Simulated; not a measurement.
Crystal: CrPdO2.

```xyz
4
Lattice="1.4721 0.8499 6.0194 -1.4721 0.8499 6.0194 0.0000 -1.6998 6.0194" Properties=species:S:1:pos:R:3 pbc="T T T"
Pd    0.0000    0.0000    0.0000
Cr    0.0000    0.0000    9.0291
O     0.0000    0.0000    2.0103
O     0.0000    0.0000   16.0478
```

The cell is a database's computed one.

```yaml
Program: an electronic-structure code
Task: single point
Functional: PBE
Potentials_or_basis: built-in PAW
Cutoff: "420 eV (not typed: the program's choice for these potentials)"
k_mesh: 10 × 10 × 10
Occupations: fermi-dirac, width 0.05 eV
Spin: collinear spin, ferromagnetic start
Starting_moments: "[0.0, 3.0, 0.0, 0.0] μB"
```

On this cell: pressure 3.7 GPa; largest force 0.153 eV/Å; net moment 2.81 μB per cell; site moments Pd -0.02; Cr +2.31; O +0.01 μB; band gap on the k mesh none (metal or under the smearing width).

The same run follows on a disturbed copy (atoms moved at random, drawn with an rms of 0.05 Å):

```
Pd Cr O
1.0
     1.47206    0.84989    6.01940
    -1.47206    0.84989    6.01940
     0.00000   -1.69978    6.01940
Pd Cr O
1 1 2
Direct
  0.00116 0.99692 0.00343
  0.50714 0.50814 0.49242
  0.13264 0.11423 0.08600
  0.88528 0.89349 0.88640
```

**Question.** What does the disturbed cell give?

**Answer.** The energy (extrapolated to zero smearing) moves by +12.0 meV/atom; pressure 3.9 GPa; largest force 1.042 eV/Å; net moment 2.81 μB per cell; site moments Pd -0.02; Cr +2.27; O +0.01, +0.00 μB; band gap on the k mesh none (metal or under the smearing width).

Forces in eV/Å, atoms in the order of the input:
```
Pd   0.007  0.182 -0.164
Cr   0.074  0.085 -1.035
O   -0.249 -0.479  0.739
O    0.168  0.213  0.461
```

Stress tensor (GPa, compression positive):
```
 2.65 -0.66  1.28
-0.66  4.78  2.18
 1.28  2.18  4.31
```

Caveats: a cell with one magnetic atom can't hold antiferromagnetic order, which such compounds often take; semilocal functionals often make such compounds metallic where correlation or magnetic order opens a gap, which also shifts bond lengths.

Run times: of two timed runs behind this (PBE single point; inputs of 4 atoms), the shorter needed 40 s of wall time and the longer 3.5 min, on one thread of Intel Xeon at 2.3 GHz. Launch command: `dft run input.yaml --threads 1 --pin off --max-ram 3584MiB --backend cpu --events-out ev --progress --plain --runs-dir out`. The hosts were shared, so the times are rough. The program was a development build.
